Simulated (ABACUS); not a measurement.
# BeNi (Pm-3m) in ABACUS: equation of state, part 2 of 2

ABACUS 3.10.1. The steps go on from the part before.

### 3 Equation of state, PBE, collinear spin, ferromagnetic start, 8.31 Å³/atom (volume scaled by 0.96)

The input, INPUT:

```
INPUT_PARAMETERS
suffix              BeNi
calculation         scf
basis_type          pw
pseudo_dir          ./
symmetry            1
dft_functional      pbe
ecutwfc             98
pseudo_rcut         10
nspin               2
nbands              16
ks_solver           dav
smearing_method     fd
smearing_sigma      0.00367493
scf_thr             1e-08
scf_nmax            100
mixing_type         broyden
mixing_beta         0.4
cal_force           1
cal_stress          1
kpar                4
```

The input, STRU:

```
ATOMIC_SPECIES
Ni 58.6934 Ni.upf
Be 9.0122 Be.upf

LATTICE_CONSTANT
1.8897261246

LATTICE_VECTORS
2.5520358501 0.0000000000 0.0000000000
0.0000000000 2.5520358501 0.0000000000
0.0000000000 0.0000000000 2.5520358501

ATOMIC_POSITIONS
Direct

Ni
0.0
1
0.5000000000 0.5000000000 0.5000000000 1 1 1 mag 1

Be
0.0
1
0.0000000000 0.0000000000 0.0000000000 1 1 1 mag 0
```

The input, KPT:

```
K_POINTS
0
Gamma
10 10 10 0 0 0
```

Potentials or basis: PseudoDojo NC SR 0.4.1 PBE standard, plane waves.

Command:

```
$ OMP_NUM_THREADS=1 mpirun -np 4 abacus > log
```

Wall time 10 s (4 MPI ranks of Intel Xeon Platinum 8259CL at 2.50GHz (Skylake/Cascade Lake), shared host); peak memory 0.32 GiB.

The run converged. Its results:

```
Free energy            : -4946.4159 eV
Pressure               : 15.4 GPa
Band gap on the k mesh : none (metal or under the smearing width)
Net moment             : 0.00 μB per cell
Absolute moment        : 0.00 μB per cell
```

### 4 Equation of state, PBE, collinear spin, ferromagnetic start, 8.48 Å³/atom (volume scaled by 0.98)

INPUT is that of step 3.

Changes to STRU since step 3:

```diff
@@ -8,5 +8,5 @@
 LATTICE_VECTORS
-2.5520358501 0.0000000000 0.0000000000
-0.0000000000 2.5520358501 0.0000000000
-0.0000000000 0.0000000000 2.5520358501
+2.5696366535 0.0000000000 0.0000000000
+0.0000000000 2.5696366535 0.0000000000
+0.0000000000 0.0000000000 2.5696366535
```

KPT is that of step 3.

Command:

```
$ OMP_NUM_THREADS=1 mpirun -np 4 abacus > log
```

Run time: 11 s. Hardware: 4 MPI ranks of Intel Xeon Platinum 8259CL at 2.50GHz (Skylake/Cascade Lake), shared host; peak memory 0.32 GiB.

The run converged. Its results:

* Free energy: -4946.4438 eV
* Pressure: 10.5 GPa
* Band gap on the k mesh: none (metal or under the smearing width)
* Net moment: 0.00 μB per cell
* Absolute moment: 0.00 μB per cell

### 5 Equation of state, PBE, collinear spin, ferromagnetic start, 8.66 Å³/atom

INPUT is that of step 4.

Changes to STRU since step 4:

```diff
@@ -8,5 +8,5 @@
 LATTICE_VECTORS
-2.5696366535 0.0000000000 0.0000000000
-0.0000000000 2.5696366535 0.0000000000
-0.0000000000 0.0000000000 2.5696366535
+2.5869995900 0.0000000000 0.0000000000
+0.0000000000 2.5869995900 0.0000000000
+0.0000000000 0.0000000000 2.5869995900
```

KPT is that of step 4.

Command:

```
$ OMP_NUM_THREADS=1 mpirun -np 4 abacus > log
```

Run time: 10 s. Hardware: 4 MPI ranks of Intel Xeon Platinum 8259CL at 2.50GHz (Skylake/Cascade Lake), shared host; peak memory 0.36 GiB.

The run converged. Its results:

```yaml
Free_energy: -4946.4617 eV
Pressure: 6.1 GPa
Band_gap_on_the_k_mesh: none (metal or under the smearing width)
Net_moment: 0.00 μB per cell
Absolute_moment: 0.00 μB per cell
```

### 6 Equation of state, PBE, collinear spin, ferromagnetic start, 8.83 Å³/atom (volume scaled by 1.02)

INPUT is that of step 5.

Changes to STRU since step 5:

```diff
@@ -8,5 +8,5 @@
 LATTICE_VECTORS
-2.5869995900 0.0000000000 0.0000000000
-0.0000000000 2.5869995900 0.0000000000
-0.0000000000 0.0000000000 2.5869995900
+2.6041325369 0.0000000000 0.0000000000
+0.0000000000 2.6041325369 0.0000000000
+0.0000000000 0.0000000000 2.6041325369
```

KPT is that of step 5.

Potentials or basis: PseudoDojo NC SR 0.4.1 PBE standard, plane waves.

Command:

```
$ OMP_NUM_THREADS=1 mpirun -np 4 abacus > log
```

Run time: 10 s. Hardware: 4 MPI ranks of Intel Xeon Platinum 8259CL at 2.50GHz (Skylake/Cascade Lake), shared host; peak memory 0.36 GiB.

It converged, with:

- Free energy: -4946.4706 eV
- Pressure: 2.2 GPa
- Band gap on the k mesh: none (metal or under the smearing width)
- Net moment: 0.00 μB per cell
- Absolute moment: 0.00 μB per cell

### 7 Equation of state, PBE, collinear spin, ferromagnetic start, 9.00 Å³/atom (volume scaled by 1.04)

INPUT is that of step 6.

Changes to STRU since step 6:

```diff
@@ -8,5 +8,5 @@
 LATTICE_VECTORS
-2.6041325369 0.0000000000 0.0000000000
-0.0000000000 2.6041325369 0.0000000000
-0.0000000000 0.0000000000 2.6041325369
+2.6210429623 0.0000000000 0.0000000000
+0.0000000000 2.6210429623 0.0000000000
+0.0000000000 0.0000000000 2.6210429623
```

KPT is that of step 6.

Command:

```
$ OMP_NUM_THREADS=1 mpirun -np 4 abacus > log
```

It took 10 s on 4 MPI ranks of Intel Xeon Platinum 8259CL at 2.50GHz (Skylake/Cascade Lake), shared host; peak memory 0.36 GiB.

The run converged. Its results:

| Quantity | Value |
| --- | --- |
| Free energy | -4946.4714 eV |
| Pressure | -1.4 GPa |
| Band gap on the k mesh | none (metal or under the smearing width) |
| Net moment | 0.00 μB per cell |
| Absolute moment | 0.00 μB per cell |

### 8 Equation of state, PBE, collinear spin, ferromagnetic start, 9.18 Å³/atom (volume scaled by 1.06)

INPUT is that of step 7.

Changes to STRU since step 7:

```diff
@@ -8,5 +8,5 @@
 LATTICE_VECTORS
-2.6210429623 0.0000000000 0.0000000000
-0.0000000000 2.6210429623 0.0000000000
-0.0000000000 0.0000000000 2.6210429623
+2.6377379536 0.0000000000 0.0000000000
+0.0000000000 2.6377379536 0.0000000000
+0.0000000000 0.0000000000 2.6377379536
```

KPT is that of step 7.

Potentials or basis: PseudoDojo NC SR 0.4.1 PBE standard, plane waves.

Command:

```
$ OMP_NUM_THREADS=1 mpirun -np 4 abacus > log
```

running log:

```text
ABACUS v3.10.1

               Atomic-orbital Based Ab-initio Computation at UStc

 ------------------------------------------------------------------------------------

 READING GENERAL INFORMATION
                           global_out_dir = OUT.BeNi/
                           global_in_card = INPUT
                               pseudo_dir = ./
[... 8 lines left out ...]

 READING ATOM TYPE 1
                               atom label = Ni
                      L=0, number of zeta = 1
                      L=1, number of zeta = 1
                      L=2, number of zeta = 1
             number of atom for this type = 1
               magnetization of element 1 = 1

 READING ATOM TYPE 2
                               atom label = Be
[... 428 lines left out ...]
       3       -49.0571     0.00100000
       4       -49.0571     0.00100000
       5       -49.0571     0.00100000
       6        4.66117     0.00100000
[... 8 lines left out ...]
      15        28.6148        0.00000
      16        28.6148        0.00000
[... 76 lines left out ...]
       3       -49.1199     0.00300000
       4       -49.0519     0.00300000
       5       -49.0519     0.00300000
       6        8.25071     0.00300000
[... 8 lines left out ...]
      15        29.4755        0.00000
      16        30.9948        0.00000

[... levels at 22 further k points ...]

------------------------------------------------------------------------------------------
 TOTAL-FORCE (eV/Angstrom)
------------------------------------------------------------------------------------------
                       Ni1         0.0000000000         0.0000000000         0.0000000000
                       Be1         0.0000000000         0.0000000000         0.0000000000
------------------------------------------------------------------------------------------

----------------------------------------------------------------
 TOTAL-STRESS (KBAR)
----------------------------------------------------------------
       -46.4726507635        -0.0000000000        -0.0000000000
         0.0000000000       -46.4726507635         0.0000000000
        -0.0000000000         0.0000000000       -46.4726507635
----------------------------------------------------------------
 TOTAL-PRESSURE: -46.472651 KBAR

 --------------------------------------------
 !FINAL_ETOT_IS -4946.4648563791160996 eV
 --------------------------------------------
```

Run time: 10 s. Hardware: 4 MPI ranks of Intel Xeon Platinum 8259CL at 2.50GHz (Skylake/Cascade Lake), shared host; peak memory 0.36 GiB.

Results:

```
Free energy            : -4946.4649 eV
Pressure               : -4.6 GPa
Band gap on the k mesh : none (metal or under the smearing width)
Net moment             : 0.00 μB per cell
Absolute moment        : 0.00 μB per cell
```

### 9 Equation of state, PBE, collinear spin, ferromagnetic start

Potentials or basis: PseudoDojo NC SR 0.4.1 PBE standard, plane waves.

No new run: the results of the series are fitted here.

Results:

- Equilibrium volume: 8.93 Å³/atom
- Bulk modulus: 183 GPa
- Pressure derivative of the bulk modulus: 4.2

Energy against volume, from the lowest point:
```csv
volume (Å³/atom),energy (meV/atom)
8.137,47.21
8.311,27.75
8.484,13.81
8.657,4.86
8.830,0.39
9.003,0.00
9.176,3.28
```
